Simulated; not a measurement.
**Bi: a scan of SCF settings**

The cell (2 atoms) is Bi as a measured crystal structure (space group R-3m). Source: COD entry 9009657; it may be a high-temperature, high-pressure or metastable form.

```
Bi
1.0
     2.26750    1.30914    3.93800
    -2.26750    1.30914    3.93800
     0.00000   -2.61828    3.93800
Bi
2
Direct
  0.23400 0.23400 0.23400
  0.76600 0.76600 0.76600
```

Site labels below count the atoms in this order, from 1.

The calculation used DFT, r2SCAN, PAW, plane waves, scalar-relativistic.

```
Plane-wave cutoff : 500 eV
k-point mesh      : 8×8×8 (Γ-centred)
Occupations       : Fermi–Dirac smearing, 0.05 eV
Spin              : off
```

The starting density is a sum of atomic densities corrected by a trained network, so it is already close to self-consistency.

The run was started with:
```sh
dft run input.yaml --threads 2 --pin off --max-ram 5120MiB --backend cpu --events-out ev --progress --plain --runs-dir out
```

Machine: 2 threads of Arm Neoverse V2 (shared host).

Each row changes the named settings. The search for lower states is off throughout, and rows that name a mixer don't switch to direct minimisation unless they say so. “A, then B” is a new run with the settings A changed by B. Counts include iterations that the program adds to test a close or to solve more bands, and some failed runs stop two short of their limit.

| settings | iteration limit | outcome | wall time (s) | result against the default run |
| --- | --- | --- | --- | --- |
| default SCF settings | default | converged in 6 iterations | 6.3 | reference |
| tetrahedron occupations | 80 | converged in 6 iterations | 5.7 | free energy shifted by +1.3 meV/atom, zero-width estimate shifted by +0.8 meV/atom |
| MSR1 mixing, preconditioner none | 80 | converged in 6 iterations | 5.7 | the same free energy |
| Broyden, β 0.5, preconditioner Resta | 80 | converged in 7 iterations | 6.1 | the same free energy |
| Fermi–Dirac width 0.01 eV, no switch to direct minimisation | 80 | converged in 6 iterations | 5.8 | free energy shifted by +0.5 meV/atom, zero-width estimate shifted by +0.1 meV/atom, forces change by up to 0.003 eV/Å |
| iteration limit 12 | 12 | converged in 6 iterations | 5.7 | the same free energy |
| 0 bands beyond the filled ones | 80 | input refused | 0.13 | inconsistent input (scf.n_extra_bands, scf.occupations.method): n_bands = 15 leaves no empty band above the 15 bands per channel that the deck's 30 electrons occupy, [...] |
| 0 bands beyond the filled ones, then 12 bands beyond the filled ones | 80 | converged in 6 iterations | 6.5 | the same free energy |
| direct minimisation | 150 | converged in 5 iterations | 16 | the same free energy |
| Broyden, β 0.3, preconditioner local Kerker | 80 | converged in 7 iterations | 6.5 | the same free energy |
| Anderson, β 0.8, history 4, no preconditioner | 80 | converged in 6 iterations | 5.8 | the same free energy |
| Fermi–Dirac smearing, width 0.8 eV | 80 | converged in 7 iterations | 8.1 | free energy shifted by -476 meV/atom, zero-width estimate shifted by +96.3 meV/atom, so these numbers say nothing of the material, forces change by up to 0.664 eV/Å, pressure 3.9 GPa against 1.3 |

With the default settings (MSR1 mixing, preconditioner none) the run converges, with no gap on the k-mesh. At the default threshold and band count the same state takes 5 iterations at best (“direct minimisation”) and 7 at worst (“Broyden, β 0.3, preconditioner local Kerker”). 1 of 12 runs gave no result.
